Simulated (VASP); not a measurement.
A run of VASP 6.6.1 is set up as follows.

INCAR

```
SYSTEM = LaH3
ALGO     = Normal         ! electronic algorithm
EDIFF    = 1E-6           ! SCF threshold, eV
ENCUT    = 520            ! plane-wave cutoff, eV
GGA      = PE             ! functional
ISIF     = 2              ! what is computed and relaxed
ISMEAR   = 0              ! smearing method
LASPH    = .TRUE.         ! aspherical terms in the spheres
LCHARG   = .FALSE.        ! write CHGCAR
LREAL    = .FALSE.        ! projectors in reciprocal space
LWAVE    = .FALSE.        ! write WAVECAR
NBANDS   = 15             ! bands
NELM     = 100            ! most SCF steps
PREC     = Accurate       ! precision mode
SIGMA    = 0.1            ! smearing width, eV
```

KPOINTS

```
k-points
0
G
  6 6 6
  0 0 0
```

POSCAR

```
LaH3
1.0
    0.0000000000      2.7864794700      2.7864794700
    2.7864794700      0.0000000000      2.7864794700
    2.7864794700      2.7864794700      0.0000000000
La H
1 3
Direct
    0.0000000000      0.0000000000      0.0000000000
    0.5000000000      0.5000000000      0.5000000000
    0.7500000000      0.7500000000      0.7500000000
    0.2500000000      0.2500000000      0.2500000000
```

Potentials or basis: VASP PAW PBE potentials, release 64 (La, H).

The run is started by

```sh
$ cat potpaw_PBE.64/La/POTCAR potpaw_PBE.64/H/POTCAR > POTCAR
$ mpirun -np 1 vasp_std > vasp.out
```

(1) Estimate the band gap on the k mesh.

(2) Estimate the pressure.

Answers

(1) none (metal or under the smearing width).

(2) -0.4 GPa.

Timing: the PBE single point behind this (4 atoms in its input) took 14 s of wall time on one MPI rank of Intel Xeon Platinum 8488C (Sapphire Rapids). The host was shared with other jobs, which can slow a run.
